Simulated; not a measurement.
SiO2:

```
Si O
1.0
     3.97557    2.29530    2.61654
    -3.97557    2.29530    2.61654
     0.00000   -4.59060    2.61654
Si O
3 6
Cartesian
  -0.8574 -1.4851 3.9248
  -0.8574 1.4851 3.9248
  1.7148 0.0000 3.9248
  -1.3237 2.2953 2.6165
  2.6496 -0.0013 2.6165
  -1.3259 -2.2940 2.6165
  0.7574 1.3118 3.9248
  0.7574 -1.3118 3.9248
  -1.5148 0.0000 3.9248
```

The cell comes from a database or a generator and needn't be the stable form of this composition.

Base run:

- Program: an electronic-structure code
- Functional: LDA
- Potentials or basis: built-in PAW
- Cutoff: 420 eV (not typed: the program's choice for these potentials)
- k mesh: 5 × 5 × 5
- Occupations: fermi-dirac, width 0.05 eV
- Spin: no spin polarisation

Its results: band gap on the k mesh 5.54 eV, indirect (least direct gap 5.56 eV); pressure -1.5 GPa; largest force 0.145 eV/Å.

Task: The run is repeated on the same cell with these changes: functional from LDA to PBEsol. What comes out?

Result: Band gap on the k mesh 5.72 eV, indirect (least direct gap 5.74 eV); pressure 2.0 GPa; largest force 0.260 eV/Å.

PBEsol binds less tightly than LDA, so the same cell stands under more pressure.

Caveats: the PAW data sets come from PBE, with cores solved anew for the run's functional, which leaves a small shift of forces and pressure.

Wall times with 9 atoms in the input: PBEsol band structure, 23 s; LDA band structure, 34 s. They ran on 4 threads of Arm Neoverse N1. Launch command: `dft run input.yaml --threads 4 --pin off --max-ram 11264MiB --backend cpu --events-out ev --progress --plain --runs-dir out`. The times give a sense of scale, and aren't a controlled comparison. The hosts were shared with other jobs. The program was a development build.
